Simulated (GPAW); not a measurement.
Al:

```xyz
1
Lattice="0.0000 2.0248 2.0248 2.0248 0.0000 2.0248 2.0248 2.0248 0.0000" Properties=species:S:1:pos:R:3 pbc="T T T"
Al    0.0000    0.0000    0.0000
```

```yaml
Program: GPAW 26.7.0
Task: relaxation of cell and atoms
Functional: PBEsol
Dispersion: D3(BJ)+ATM
Potentials_or_basis: PAW data sets generated in the run's folder for this functional
Cutoff: 600 eV
Basis: pw
k_mesh: 11 × 11 × 11
Occupations: fermi-dirac, width 0.05 eV
Spin: no spin polarisation
```

At the start: pressure -4.6 GPa; volume 16.60 Å³/atom.

Question: Where does the relaxation end?

Answer: Over 4 steps the energy falls by 13.8 meV/atom and the volume is 15.69 Å³/atom (-5.5 %); space group Fm-3m (No. 225, to 0.05 Å).

The path:
```tsv
step	energy change (eV)	largest force (eV/Å)	pressure (GPa)	volume (Å³)
1	0.0000	0.0000	-4.57	16.60
2	-0.0080	0.0000	-3.07	16.27
3	-0.0137	0.0000	0.23	15.65
4	-0.0138	0.0000	-0.01	15.69
```

Final structure:
```xyz
1
Lattice="0.0000 1.9870 1.9870 1.9870 0.0000 1.9870 1.9870 1.9870 0.0000" Properties=species:S:1:pos:R:3 pbc="T T T"
Al    0.0000    0.0000    0.0000
```

The cell as given is a measured one (16.60 Å³/atom); PBEsol+D3(BJ)+ATM puts the equilibrium volume -5.5 % from it, thermal expansion not counted.

Caveat: the real-space grid changes only in steps as the cell moves; pairwise dispersion overbinds metals, which lowers pressure and volume.

A run of the GPAW calculation behind this needed 23 s on one thread of Arm Neoverse V1. The host was shared, so the time is rough.
